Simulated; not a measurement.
The cell is COD entry 9008744, as deposited and not checked against the literature; nothing was relaxed.

An input for ThS: DFT, PBE, all-electron LAPW, scalar-relativistic.

```yaml
crystal:
  lattice:
    - [0.0, 2.841, 2.841]
    - [2.841, 0.0, 2.841]
    - [2.841, 2.841, 0.0]
  atoms:
    - { symbol: Th, position: [0.0, 0.0, 0.0] }
    - { symbol: S, position: [0.5, 0.5, 0.5] }
kpoints:
  mp_grid: { grid: [7, 7, 7] }
  band_path:
    path:
      - [0.0, 0.0, 0.0]
      - [0.5, 0.0, 0.5]
      - [0.625, 0.25, 0.625]
      - [0.375, 0.375, 0.75]
      - [0.0, 0.0, 0.0]
      - [0.5, 0.5, 0.5]
      - [0.5, 0.25, 0.75]
      - [0.5, 0.0, 0.5]
    npoints: 8
scf:
  occupations: { method: fermi_dirac, width: 0.03 }
hamiltonian:
  xc: pbe
  pseudopotentials: { kind: all_electron, lapw: { basis_error: 0.001 } }
output:
  forces: true
  stress: true
  eigenvalues: true
  fatbands: true
  populations: true
  dos: { projected: true, de: 0.2, e_range: [-14, 8] }
```

Set-up and iterations as logged by the program (the results part is left out, to be predicted):

```
Th: projections on atomic orbitals take those of the free atom 1s2 2s2 2p6 3s2 3p6 3d10 4s2 4p6 4d10 4f14 5s2 5p6 5d10 5f0 6s2 6p6 6d2 7s2, of charge +0.00 (hamiltonian.pseudopotentials.projection_atoms)
S: projections on atomic orbitals take those of the free atom 1s2 2s2 2p6 3s2 3p4, of charge +0.00 (hamiltonian.pseudopotentials.projection_atoms)
LAPW: plane waves up to 6.904 Å⁻¹, error target 1.0e-3 eV per atom; small_component_spin mean_spin; S in spheres of 1.293 Å, 14 of its electrons in bands, Dirac shells []; Th in spheres of 1.548 Å, 30 of its electrons in bands, Dirac shells []
Engine: dft
Pseudopotentials: kind: all_electron
Pseudopotential: Th, LAPW, valence charge 30, Koelling and Harmon's equation, gaussian nucleus
Pseudopotential: S, LAPW, valence charge 14, Koelling and Harmon's equation, gaussian nucleus
Functional definition: PBE
  parameter kappa = 0.804
  parameter beta = 0.06672455060314922
  exchange = pbe_x(kappa = kappa, mu = beta*pi^2/3)
  correlation = pbe_c(beta = beta)
Crystal: 2 atoms, lattice volume = 45.861 Å³
Basis set: ecut = 181.6171429631752 eV, 259 PW (Γ), exchange–correlation at level 2
Bands: 27, of which v1, the nominal top of the filled ones, is band 22 counted from 1 (21 counted from 0)
Symmetry: 48 space group operations
Space group: Fm-3m (ITA 225), of the structure as read, at distance tolerance 3.6e-5 Å
k-points: 20 of 343
Non-local potential: Th, projectors of the file, none
Non-local potential: S, projectors of the file, none
Initial density: superposition of atomic densities (chi_scale 0.1, normalization cell, long waves kept (reshape's long-wave potential 0.00 eV rms))
Initial wavefunctions: plane waves of lowest kinetic energy (no species holds an atomic orbital)
Functional: x = pbe(κ = 0.804, μ = 0.2195149727645171), c = pbe(β = 0.06672455060314922)
iter 1 solved again at ethr=5.70e-4 eV; its pass at ethr=1.00e-1 eV (dr2=2.51e-1 eV) is discarded
SCF iter   1: F=—  HF=-730169.292907 eV  |F-HF|=—  |Δ(HF+E_count)|=         —  Δρ=1.73e-2  dr2=2.51e-1  ethr=5.70e-4  ⟨swp⟩=2.5  Hψ=3598  notcnv=0
iter 2 solved again at ethr=1.77e-5 eV; its pass at ethr=5.70e-4 eV (dr2=7.77e-3 eV) is discarded
SCF iter   2: F=—  HF=-730169.196481 eV  |F-HF|=—  |Δ(HF+E_count)|=   9.64e-2  Δρ=3.79e-3  dr2=7.68e-3  ethr=1.77e-5  ⟨swp⟩=2.1  Hψ=2892  notcnv=0  defer=1
SCF iter   3: F=—  HF=-730169.195356 eV  |F-HF|=—  |Δ(HF+E_count)|=         —  Δρ=2.79e-3  dr2=6.72e-3  ethr=1.75e-5  ⟨swp⟩=3.0  Hψ=1805  notcnv=0
the basis was enlarged: its passes take 43.5 KiB over the memory plan, 1 of 1 planned eigensolver slots
SCF iter   4: F=—  HF=-730169.195042 eV  |F-HF|=—  |Δ(HF+E_count)|=   3.14e-4  Δρ=4.52e-4  dr2=5.19e-5  ethr=1.53e-5  ⟨swp⟩=2.3  Hψ=1719  notcnv=0
SCF iter   5: F=—  HF=-730169.194911 eV  |F-HF|=—  |Δ(HF+E_count)|=   1.31e-4  Δρ=1.13e-4  dr2=5.22e-6  ethr=1.18e-7  ⟨swp⟩=3.0  Hψ=1758  notcnv=0
SCF iter   6: F=—  HF=-730169.194914 eV  |F-HF|=—  |Δ(HF+E_count)|=   3.48e-6  Δρ=2.59e-5  dr2=2.11e-7  ethr=1.19e-8  ⟨swp⟩=3.0  Hψ=1702  notcnv=0
SCF iter   7: F=-730169.194915 eV  HF=-730169.194915 eV  |F-HF|=1.04e-8  |Δ(HF+E_count)|=   5.02e-7  Δρ=3.83e-6  dr2=4.59e-9  ethr=4.79e-10  ⟨swp⟩=3.0  Hψ=1746  notcnv=0
```

(1) What pressure will this run report?

(2) Is there a band gap?

## Answers

(1) 2.11 GPa (positive in compression).

(2) none: bands cross the Fermi level, a metal.

The run behind this (2 atoms in its input) took 6 s (wall time) on one thread (processor not recorded). The program was a development build.
